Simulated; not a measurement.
# ZrRu: energy against the total moment, part 3 of 4

Aim: map the energy of ZrRu against its total spin moment, held by a constraint, beside free and non-magnetic runs and runs in a field. Methods of the runs shown: PAW.

DFT PBE; a database cell (COD). The steps go on from the part before.

### 9 Total moment held at 1.5 μB, PAW

input.yaml

```yaml
crystal:
  lattice:
    - [3.253, 0.0, 0.0]
    - [0.0, 3.253, 0.0]
    - [0.0, 0.0, 3.253]
  atoms:
    - { symbol: Zr, position: [0.5, 0.5, 0.5], spin: 0.75 }
    - { symbol: Ru, position: [0.0, 0.0, 0.0], spin: 0.75 }
magnetization:
  spin_polarized: true
  initial_magnetization: 1.5
  spin_locking: { lock_magnetization: hard }
kpoints:
  mp_grid: { grid: [12, 12, 12] }
scf:
  occupations: { method: fermi_dirac, width: 0.03 }
  lower_state_search: "off"
hamiltonian:
  xc: pbe
  pseudopotentials: { kind: paw }
output:
  forces: true
  stress: true
  eigenvalues: true
  write_density: true
  write_potential: true
  elf: true
  volumetric_format: npy
```

Command:

```console
$ dft run input.yaml --threads 1 --pin off --max-ram 3072MiB --backend cpu --events-out ev --progress --plain --runs-dir out
```

The log of the run:

```text
Warning: output.stress: scf.convergence.dr2_threshold = 1e-7 eV (the SCF's general default) is looser than the 2e-10 eV advised for a printed stress (1e-10 eV for each atom of the cell: 2). What an SCF threshold leaves in a stress goes as its square root, and in the free energy as the threshold itself, and one threshold admits the most on a small cell: of the crystals measured, under no hybrid functional and no lock of the moments, on runs that ended without the residual-converged pass, on stresses that held no estimate of that error, the worst erred by over 100 MPa in a component at 1e-7 eV an atom and by under 5 at 1e-10. Set scf.convergence.dr2_threshold to 2e-10 eV or tighter. The threshold is an SCF's pass mark: one that does not reach it within its budget of iterations ends unconverged, or closes short of it on a stop that the run arms, and scf.convergence.dr2_threshold's page says what that costs each kind of run
Engine: dft
Pseudopotentials: kind: paw
Pseudopotential: Zr, paw, valence charge 12, recommended cutoff 420 eV (normal)
Pseudopotential: Ru, paw, valence charge 16, recommended cutoff 420 eV (normal)
Functional definition: PBE
  parameter kappa = 0.804
  parameter beta = 0.06672455060314922
  exchange = pbe_x(kappa = kappa, mu = beta*pi^2/3)
  correlation = pbe_c(beta = beta)
Crystal: 2 atoms, lattice volume = 34.423 Å³
Basis set: ecut = 420 eV, 691 PW (Γ), exchange–correlation on 48×48×48 points (8 copies of the dense FFT grid, shifted against one another)
Bands: 19, of which v1, the nominal top of the filled ones, is band 14 counted from 1 (13 counted from 0)
Symmetry: 48 space group operations
Space group: Pm-3m (ITA 221), of the structure as read, at distance tolerance 3.3e-5 Å
Magnetic group: BNS 221.92 (UNI 1594), of the structure as read, at distance tolerance 3.3e-5 Å
k-points: 84 of 1728
Non-local potential: Zr, projectors of the file, l = 0: 3, l = 1: 2, l = 2: 2, l = 3: 2
Non-local potential: Ru, projectors of the file, l = 0: 3, l = 1: 2, l = 2: 2, l = 3: 1
PAW form: soft (Blöchl's): semilocal exchange-correlation on the pseudo side does not see the compensation charge
PAW one-centre angular grid: Zr, 590 points (default); XC on 64 Gauss nodes
PAW one-centre angular grid: Ru, 590 points (default); XC on 64 Gauss nodes
Initial density: superposition of atomic densities (chi_scale 0.1, normalization cell, long waves kept (reshape's long-wave potential 0.00 eV rms))
Starting moments: Σ|m| = 1.5 μB on 2 of 2 sites
Initial wavefunctions: pseudopotential atomic-orbital guess
Functional: x = pbe(κ = 0.804, μ = 0.2195149727645171), c = pbe(β = 0.06672455060314922)
SCF iter   1: F=—  HF=-10067.940198 eV  |F-HF|=—  |Δ(HF+E_count)|=         —  Δρ=1.39e-1 (↑1.39e-1 ↓1.29e-1)  dr2=4.36e1  dr2_m=9.59e-2  M=1.500 μB ∫|m|=1.500 μB  β_m=0.30  ethr=3.10e-3  ⟨swp⟩=5.1  Hψ=12896  notcnv=0
preconditioner: auto → none  [metal: Δε(μ)=0.032 eV  Ē_g=5.037 eV  σ=0.030 eV  W_gap=0.25  n_scr=6 (ndim 8)  ℏωp=21.9 eV  f_vac=0.000  D(μ)=2.64/eV (n_scr^D=26)  sad-step TF]
SCF iter   2: F=—  HF=-10062.818835 eV  |F-HF|=—  |Δ(HF+E_count)|=    5.12e0  Δρ=2.68e-2 (↑2.17e-2 ↓2.68e-2)  dr2=4.88e-1  dr2_m=7.72e-2  M=1.500 μB ∫|m|=1.500 μB  β_m=0.31  ethr=3.10e-3  ⟨swp⟩=2.8  Hψ=7855  notcnv=0  defer=101
SCF iter   3: F=—  HF=-10062.812633 eV  |F-HF|=—  |Δ(HF+E_count)|=   6.20e-3  Δρ=1.56e-2 (↑1.34e-2 ↓1.56e-2)  dr2=5.25e-2  dr2_m=4.05e-2  M=1.500 μB ∫|m|=1.500 μB  β_m=0.53  ethr=1.74e-3  ⟨swp⟩=2.2  Hψ=4840  notcnv=0  defer=100
SCF iter   4: F=—  HF=-10062.892819 eV  |F-HF|=—  |Δ(HF+E_count)|=   8.02e-2  Δρ=7.50e-3 (↑7.50e-3 ↓5.15e-3)  dr2=5.09e-2  dr2_m=6.51e-3  M=1.500 μB ∫|m|=1.500 μB  β_m=0.52  ethr=1.88e-4  ⟨swp⟩=2.1  Hψ=6416  notcnv=0  defer=93
SCF iter   5: F=—  HF=-10062.894630 eV  |F-HF|=—  |Δ(HF+E_count)|=   1.81e-3  Δρ=2.09e-3 (↑2.09e-3 ↓1.77e-3)  dr2=1.42e-3  dr2_m=9.43e-4  M=1.500 μB ∫|m|=1.500 μB  β_m=0.76  ethr=1.82e-4  ⟨swp⟩=2.1  Hψ=4252  notcnv=0  defer=91
SCF iter   6: F=—  HF=-10062.895518 eV  |F-HF|=—  |Δ(HF+E_count)|=   8.88e-4  Δρ=7.23e-4 (↑7.23e-4 ↓6.87e-4)  dr2=1.02e-3  dr2_m=3.56e-5  M=1.500 μB ∫|m|=1.500 μB  β_m=0.83  ethr=5.08e-6  ⟨swp⟩=2.0  Hψ=6272  notcnv=0  defer=90
SCF iter   7: F=—  HF=-10062.895295 eV  |F-HF|=—  |Δ(HF+E_count)|=   2.23e-4  Δρ=2.76e-4 (↑2.19e-4 ↓2.76e-4)  dr2=9.32e-5  dr2_m=7.70e-6  M=1.500 μB ∫|m|=1.500 μB  β_m=0.87  ethr=3.65e-6  ⟨swp⟩=2.3  Hψ=4153  notcnv=0  defer=90
SCF iter   8: F=—  HF=-10062.895281 eV  |F-HF|=—  |Δ(HF+E_count)|=   1.38e-5  Δρ=6.98e-5 (↑5.22e-5 ↓6.98e-5)  dr2=4.24e-7  dr2_m=1.04e-6  M=1.500 μB ∫|m|=1.500 μB  β_m=0.94  ethr=3.33e-7  ⟨swp⟩=2.1  Hψ=4555  notcnv=0  defer=90
SCF iter   9: F=—  HF=-10062.895282 eV  |F-HF|=—  |Δ(HF+E_count)|=   1.37e-6  Δρ=3.41e-5 (↑3.41e-5 ↓3.09e-5)  dr2=4.49e-7  dr2_m=2.59e-7  M=1.500 μB ∫|m|=1.500 μB  β_m=0.97  ethr=3.57e-10  ⟨swp⟩=10.8  Hψ=22268  notcnv=0
iter 10 did not close the SCF: its close was put off for a magnetic moment that had not settled (scf_convergence_deferred on its scf_iter line)
SCF iter  10: F=-10062.895283 eV  HF=-10062.895283 eV  |F-HF|=1.10e-9  |Δ(HF+E_count)|=   1.54e-7  Δρ=2.86e-6 (↑2.23e-6 ↓2.86e-6)  dr2=1.46e-9  dr2_m=1.45e-9  M=1.500 μB ∫|m|=1.500 μB  β_m=0.98  ethr=3.57e-10  ⟨swp⟩=5.5  Hψ=18778  notcnv=0
SCF iter  11: F=-10062.895283 eV  HF=-10062.895283 eV  |F-HF|=1.42e-10  |Δ(HF+E_count)|=   2.52e-9  Δρ=5.39e-7 (↑5.39e-7 ↓5.02e-7)  dr2=2.88e-10  dr2_m=5.06e-11  M=1.500 μB ∫|m|=1.500 μB  ethr=5.22e-12  ⟨swp⟩=4.0  Hψ=15999  notcnv=0
SCF 1 converged in 11 iterations: F = -10062.895283 eV  dr2 = 2.88e-10
SCF converged after 11 iterations
Stability checked in part: among states of this total moment the steps that led to this state did not find it unstable. No probe was made; neither looks for a lower state of another moment (fixed_total_moment; see scf.lower_state_search)
Magnetization: 1.5000 μB (14.7500 up, 13.2500 down)
Absolute magnetization: 1.5000 μB (∫|ρ↑−ρ↓|, with the PAW one-centre terms)
Spin contamination: 0.0037 ħ² per cell (⟨S²⟩ above its minimum at these occupations)
Per-site moments (μB) at R_I (Å): [(0.2557495920918313, 1.1620870133856962), (0.9010822271800748, 1.1620870133856962)]
Free energy (F): -10062.895283 eV
Harris-Foulkes:  -10062.895283 eV  (|F-HF|=1.42e-10)
Internal energy: -10062.886125 eV  (E = F + TS)
E sigma→0 (E₀):  -10062.890704 eV
Entropy (-TS):   -0.009158 eV (-4.579 meV/atom)
Fermi energy:    18.728294 (↑ 19.631767, ↓ 17.824821) eV
--- Per-component energies (eV) ---
  E_band       = -160.030717
  E_kinetic    = 853.018652
  E_local      = -2053.494753  (includes V_loc(G=0)·N_el)
  E_nonlocal   = 424.847766
  E_hartree    = 675.842999
  E_xc         = -353.708592
  E_vxc        = -432.099844  (∫ρ·V_xc dr)
  E_paw        = -6415.923379  (= ΣΔE_a)
  E_vpaw       = -303.987928  (= ΣTr[D̂ρ^β])
  E_aug_tail   = -0.000160  (compensation charges beyond the density's cutoff)
  E_ewald      = -3193.468659
  E_smearing   = -0.009158  (= −TS)
  E_closure    = 0.000000  (closes the sum)
  Σ components = -10062.895283   (vs F -10062.895283, Δ=0.00e0)
--- Forces (eV/Å), atoms counted from 1 ---
  atom   1  Zr     0.00000000    -0.00000000    -0.00000000
  atom   2  Ru    -0.00000000     0.00000000     0.00000000
  max |Σ_I F_I| component: 2.31e-29 eV/Å
--- Stress (GPa, compression-positive) ---
        7.708078       0.000000       0.000000
       -0.000000       7.708078      -0.000000
        0.000000      -0.000000       7.708078
  P = ⅓ Tr σ = 7.7081 GPa (77.081 kbar)
--- Band table (eV; the first three rows and the last of 168) ---
  k-point 0 ↑: bands = ["-53.8554", "-29.8667", "-23.8748", "-23.8748", "-23.8748", "-7.7318", "-7.7318", "-7.7318", "11.9783", "13.8337", "13.8337", "17.0879", "17.0879", "17.0879", "20.4978", "20.4978", "23.7173", "23.7173", "23.7173"]
  k-point 1 ↑: bands = ["-53.8550", "-29.8647", "-23.8788", "-23.8742", "-23.8742", "-7.7684", "-7.7307", "-7.7307", "12.1247", "13.9009", "13.9485", "17.0728", "17.0728", "17.1260", "20.3375", "20.5563", "23.2206", "23.2206", "23.6272"]
  k-point 2 ↑: bands = ["-53.8541", "-29.8594", "-23.8895", "-23.8724", "-23.8724", "-7.8671", "-7.7276", "-7.7276", "12.5464", "14.0985", "14.2674", "17.0374", "17.0374", "17.2344", "19.8951", "20.6991", "22.2745", "22.2745", "23.3797"]
  k-point 83 ↓: bands = ["-53.2123", "-29.5748", "-23.2778", "-23.2778", "-23.2778", "-7.9370", "-7.9370", "-7.9370", "16.5017", "16.5017", "16.5017", "17.2074", "17.2074", "17.2074", "19.5257", "19.5257", "24.3984", "24.3984", "25.7197"]
```

Wall time 12 s (1 thread of Arm Neoverse V1, shared host); peak memory 0.38 GiB.

Read from it: total moment 1.50 μB; site moments Zr1 0.26, Ru2 0.90 μB; pressure 7.71 GPa; no gap.

Density in a lattice plane of the grid's cell (edges 3.25 and 3.25 Å, at 0.000 of the third edge), which holds Ru.

Values in e/Å³, 12 rows by 12 columns:
```
 9.12  7.92  4.48  1.43  0.46  0.25  0.22  0.25  0.46  1.43  4.48  7.92
 5.48  4.48  2.33  0.82  0.36  0.24  0.21  0.24  0.36  0.82  2.33  4.48
 1.79  1.43  0.82  0.44  0.28  0.21  0.20  0.21  0.28  0.44  0.82  1.43
 0.51  0.46  0.36  0.28  0.22  0.19  0.18  0.19  0.22  0.28  0.36  0.46
 0.26  0.25  0.24  0.21  0.19  0.18  0.17  0.18  0.19  0.21  0.24  0.25
 0.22  0.22  0.21  0.20  0.18  0.17  0.17  0.17  0.18  0.20  0.21  0.22
 0.26  0.25  0.24  0.21  0.19  0.18  0.17  0.18  0.19  0.21  0.24  0.25
 0.51  0.46  0.36  0.28  0.22  0.19  0.18  0.19  0.22  0.28  0.36  0.46
 1.79  1.43  0.82  0.44  0.28  0.21  0.20  0.21  0.28  0.44  0.82  1.43
 5.48  4.48  2.33  0.82  0.36  0.24  0.21  0.24  0.36  0.82  2.33  4.48
 9.12  7.92  4.48  1.43  0.46  0.25  0.22  0.25  0.46  1.43  4.48  7.92
10.15  9.12  5.48  1.79  0.51  0.26  0.22  0.26  0.51  1.79  5.48  9.12
```
Columns run along the first of these edges and rows up along the second, over one cell in 12 and 12 even steps from the bottom left corner. Atoms in the plane (fractional): Ru at (0.00, 0.00).

ELF in the same plane.

Ten even steps from '0' (0.15) to '9' (0.66):
```
357997521123432112579975
789997421134443112479998
999985322234443222358999
887754222344444322245778
554432223444444432223445
111122334444444443322111
001123344333333344332110
122234443322222334443222
333444443221112234444433
344444443211111234444444
333444443221112234444433
122234443322222334443222
001123344333333344332110
111122334444444443322111
554432223444444432223445
887754222344444322245778
999985322234443222358999
789997421134443112479998
357997521123432112579975
025897521123332112579852
```
Columns run along the first of these edges and rows up along the second, over one cell in 24 and 20 even steps from the bottom left corner. Atoms in the plane (fractional): Ru at (0.00, 0.00).

Both are smooth fields of the valence electrons: close to the nuclei they are not physical.

Spin density (up less down) in a lattice plane of the grid's cell (edges 3.25 and 3.25 Å, at 0.000 of the third edge), which holds Ru.

Ten even steps from '0' (0.02 e/Å³) to '9' (0.53 e/Å³):
```
987765311000000011356778
976443210000000001234467
975321100000000000112357
754211000000000000011245
432110000000000000001123
111000000000000000000011
000000000000000000000000
000000000000000000000000
000000000000000000000000
000000000000000000000000
000000000000000000000000
000000000000000000000000
000000000000000000000000
111000000000000000000011
432110000000000000001123
754211000000000000011245
975321100000000000112357
976443210000000001234467
987765311000000011356778
999986421000000012468999
```
Columns run along the first of these edges and rows up along the second, over one cell in 24 and 20 even steps from the bottom left corner. Atoms in the plane (fractional): Ru at (0.00, 0.00).

### 10 Total moment held at 2 μB, PAW

input.yaml

```yaml
crystal:
  lattice:
    - [3.253, 0.0, 0.0]
    - [0.0, 3.253, 0.0]
    - [0.0, 0.0, 3.253]
  atoms:
    - { symbol: Zr, position: [0.5, 0.5, 0.5], spin: 1.0 }
    - { symbol: Ru, position: [0.0, 0.0, 0.0], spin: 1.0 }
magnetization:
  spin_polarized: true
  initial_magnetization: 2.0
  spin_locking: { lock_magnetization: hard }
kpoints:
  mp_grid: { grid: [12, 12, 12] }
scf:
  occupations: { method: fermi_dirac, width: 0.03 }
  lower_state_search: "off"
hamiltonian:
  xc: pbe
  pseudopotentials: { kind: paw }
output:
  forces: true
  stress: true
  eigenvalues: true
```

Command:

```console
$ dft run input.yaml --threads 1 --pin off --max-ram 3072MiB --backend cpu --events-out ev --progress --plain --runs-dir out
```

The log of the run:

```text
Warning: output.stress: scf.convergence.dr2_threshold = 1e-7 eV (the SCF's general default) is looser than the 2e-10 eV advised for a printed stress (1e-10 eV for each atom of the cell: 2). What an SCF threshold leaves in a stress goes as its square root, and in the free energy as the threshold itself, and one threshold admits the most on a small cell: of the crystals measured, under no hybrid functional and no lock of the moments, on runs that ended without the residual-converged pass, on stresses that held no estimate of that error, the worst erred by over 100 MPa in a component at 1e-7 eV an atom and by under 5 at 1e-10. Set scf.convergence.dr2_threshold to 2e-10 eV or tighter. The threshold is an SCF's pass mark: one that does not reach it within its budget of iterations ends unconverged, or closes short of it on a stop that the run arms, and scf.convergence.dr2_threshold's page says what that costs each kind of run
[... 9 set-up lines as earlier in the session ...]
Crystal: 2 atoms, lattice volume = 34.423 Å³
Basis set: ecut = 420 eV, 691 PW (Γ), exchange–correlation on 48×48×48 points (8 copies of the dense FFT grid, shifted against one another)
Bands: 19, of which v1, the nominal top of the filled ones, is band 14 counted from 1 (13 counted from 0)
[... 2 set-up lines as earlier in the session ...]
Magnetic group: BNS 221.92 (UNI 1594), of the structure as read, at distance tolerance 3.3e-5 Å
k-points: 84 of 1728
[... 6 set-up lines as earlier in the session ...]
Starting moments: Σ|m| = 2 μB on 2 of 2 sites
[... 2 set-up lines as earlier in the session ...]
SCF iter   1: F=—  HF=-10067.447306 eV  |F-HF|=—  |Δ(HF+E_count)|=         —  Δρ=1.40e-1 (↑1.40e-1 ↓1.28e-1)  dr2=4.34e1  dr2_m=1.63e-1  M=2.000 μB ∫|m|=2.000 μB  β_m=0.30  ethr=3.10e-3  ⟨swp⟩=5.1  Hψ=12901  notcnv=0
preconditioner: auto → none  [metal: Δε(μ)=0.010 eV  Ē_g=4.996 eV  σ=0.030 eV  W_gap=0.08  n_scr=6 (ndim 8)  ℏωp=21.9 eV  f_vac=0.000  D(μ)=2.63/eV (n_scr^D=26)  sad-step TF]
SCF iter   2: F=—  HF=-10062.308809 eV  |F-HF|=—  |Δ(HF+E_count)|=    5.14e0  Δρ=3.01e-2 (↑2.48e-2 ↓3.01e-2)  dr2=5.90e-1  dr2_m=1.27e-1  M=2.000 μB ∫|m|=2.000 μB  β_m=0.32  ethr=3.10e-3  ⟨swp⟩=2.8  Hψ=7878  notcnv=0  defer=93
SCF iter   3: F=—  HF=-10062.310828 eV  |F-HF|=—  |Δ(HF+E_count)|=   2.02e-3  Δρ=1.76e-2 (↑1.60e-2 ↓1.76e-2)  dr2=4.62e-2  dr2_m=6.61e-2  M=2.000 μB ∫|m|=2.000 μB  β_m=0.55  ethr=2.11e-3  ⟨swp⟩=2.1  Hψ=4786  notcnv=0  defer=93
SCF iter   4: F=—  HF=-10062.412004 eV  |F-HF|=—  |Δ(HF+E_count)|=   1.01e-1  Δρ=8.29e-3 (↑8.29e-3 ↓4.31e-3)  dr2=4.92e-2  dr2_m=8.18e-3  M=2.000 μB ∫|m|=2.000 μB  β_m=0.52  ethr=1.65e-4  ⟨swp⟩=2.0  Hψ=6444  notcnv=0  defer=92
SCF iter   5: F=—  HF=-10062.411962 eV  |F-HF|=—  |Δ(HF+E_count)|=   4.19e-5  Δρ=2.44e-3 (↑2.44e-3 ↓1.69e-3)  dr2=2.13e-3  dr2_m=1.03e-3  M=2.000 μB ∫|m|=2.000 μB  β_m=0.76  ethr=1.65e-4  ⟨swp⟩=2.3  Hψ=4619  notcnv=0  defer=92
SCF iter   6: F=—  HF=-10062.412423 eV  |F-HF|=—  |Δ(HF+E_count)|=   4.61e-4  Δρ=7.83e-4 (↑4.44e-4 ↓7.83e-4)  dr2=6.71e-4  dr2_m=6.07e-5  M=2.000 μB ∫|m|=2.000 μB  β_m=0.87  ethr=7.61e-6  ⟨swp⟩=2.0  Hψ=6318  notcnv=0  defer=92
SCF iter   7: F=—  HF=-10062.412333 eV  |F-HF|=—  |Δ(HF+E_count)|=   8.96e-5  Δρ=3.28e-4 (↑2.36e-4 ↓3.28e-4)  dr2=9.22e-6  dr2_m=2.28e-5  M=2.000 μB ∫|m|=2.000 μB  β_m=0.90  ethr=2.40e-6  ⟨swp⟩=2.2  Hψ=4168  notcnv=0  defer=92
SCF iter   8: F=—  HF=-10062.412355 eV  |F-HF|=—  |Δ(HF+E_count)|=   2.16e-5  Δρ=1.64e-4 (↑1.64e-4 ↓1.25e-4)  dr2=9.43e-6  dr2_m=5.33e-6  M=2.000 μB ∫|m|=2.000 μB  β_m=0.95  ethr=3.29e-8  ⟨swp⟩=2.1  Hψ=4929  notcnv=0  defer=92
SCF iter   9: F=—  HF=-10062.412358 eV  |F-HF|=—  |Δ(HF+E_count)|=   2.97e-6  Δρ=4.76e-5 (↑4.76e-5 ↓3.86e-5)  dr2=1.17e-6  dr2_m=4.19e-7  M=2.000 μB ∫|m|=2.000 μB  β_m=0.97  ethr=3.29e-8  ⟨swp⟩=2.0  Hψ=4061  notcnv=0  defer=92
SCF iter  10: F=-10062.412358 eV  HF=-10062.412358 eV  |F-HF|=8.91e-10  |Δ(HF+E_count)|=   6.89e-8  Δρ=2.76e-6 (↑2.76e-6 ↓2.31e-6)  dr2=2.72e-9  dr2_m=1.54e-9  M=2.000 μB ∫|m|=2.000 μB  ethr=3.57e-10  ⟨swp⟩=5.0  Hψ=13045  notcnv=0
SCF 1 converged in 10 iterations: F = -10062.412358 eV  dr2 = 2.72e-9
SCF converged after 10 iterations
Stability checked in part: among states of this total moment the steps that led to this state did not find it unstable. No probe was made; neither looks for a lower state of another moment (fixed_total_moment; see scf.lower_state_search)
Magnetization: 2.0000 μB (15.0000 up, 13.0000 down)
Absolute magnetization: 2.0000 μB (∫|ρ↑−ρ↓|, with the PAW one-centre terms)
Spin contamination: 0.0038 ħ² per cell (⟨S²⟩ above its minimum at these occupations)
Per-site moments (μB) at R_I (Å): [(0.36378630915855176, 1.1620870133856962), (1.1594351631267459, 1.1620870133856962)]
Free energy (F): -10062.412358 eV
Harris-Foulkes:  -10062.412358 eV  (|F-HF|=8.91e-10)
Internal energy: -10062.403639 eV  (E = F + TS)
E sigma→0 (E₀):  -10062.407998 eV
Entropy (-TS):   -0.008719 eV (-4.360 meV/atom)
Fermi energy:    18.739135 (↑ 19.770149, ↓ 17.708120) eV
--- Per-component energies (eV) ---
  E_band       = -159.088989
  E_kinetic    = 853.760140
  E_local      = -2054.672400  (includes V_loc(G=0)·N_el)
  E_nonlocal   = 425.524212
  E_hartree    = 676.413892
  E_xc         = -353.773069
  E_vxc        = -432.195309  (∫ρ·V_xc dr)
  E_paw        = -6416.187595  (= ΣΔE_a)
  E_vpaw       = -304.334292  (= ΣTr[D̂ρ^β])
  E_aug_tail   = -0.000160  (compensation charges beyond the density's cutoff)
  E_ewald      = -3193.468659
  E_smearing   = -0.008719  (= −TS)
  E_closure    = 0.000000  (closes the sum)
  Σ components = -10062.412358   (vs F -10062.412358, Δ=0.00e0)
--- Forces (eV/Å), atoms counted from 1 ---
  atom   1  Zr     0.00000000    -0.00000000     0.00000000
  atom   2  Ru     0.00000000    -0.00000000    -0.00000000
  max |Σ_I F_I| component: 1.58e-29 eV/Å
--- Stress (GPa, compression-positive) ---
       10.722148       0.000000       0.000000
        0.000000      10.722148       0.000000
        0.000000       0.000000      10.722148
  P = ⅓ Tr σ = 10.7221 GPa (107.221 kbar)
--- Band table (eV; the first three rows and the last of 168) ---
  k-point 0 ↑: bands = ["-53.9482", "-29.8119", "-23.9748", "-23.9748", "-23.9748", "-7.6901", "-7.6901", "-7.6901", "11.9028", "13.7474", "13.7474", "16.9987", "16.9987", "16.9987", "20.4483", "20.4483", "23.7080", "23.7080", "23.7080"]
  k-point 1 ↑: bands = ["-53.9479", "-29.8100", "-23.9787", "-23.9742", "-23.9742", "-7.7270", "-7.6890", "-7.6890", "12.0494", "13.8141", "13.8620", "16.9834", "16.9834", "17.0363", "20.2883", "20.5066", "23.2040", "23.2040", "23.6180"]
  k-point 2 ↑: bands = ["-53.9470", "-29.8047", "-23.9894", "-23.9724", "-23.9724", "-7.8267", "-7.6858", "-7.6858", "12.4717", "14.0103", "14.1806", "16.9470", "16.9470", "17.1432", "19.8469", "20.6473", "22.2511", "22.2511", "23.3712"]
  k-point 83 ↓: bands = ["-53.1318", "-29.4486", "-23.1959", "-23.1959", "-23.1959", "-7.8144", "-7.8144", "-7.8144", "16.5759", "16.5759", "16.5759", "17.3017", "17.3017", "17.3017", "19.6257", "19.6257", "24.5131", "24.5131", "25.7934"]
```

Run time: 7.5 s. Hardware: 1 thread of Arm Neoverse V1, shared host; peak memory 0.37 GiB.

In short: total moment 2.00 μB; site moments Zr1 0.36, Ru2 1.16 μB; pressure 10.72 GPa; no gap.

(Part 3 of 4 ends here.)
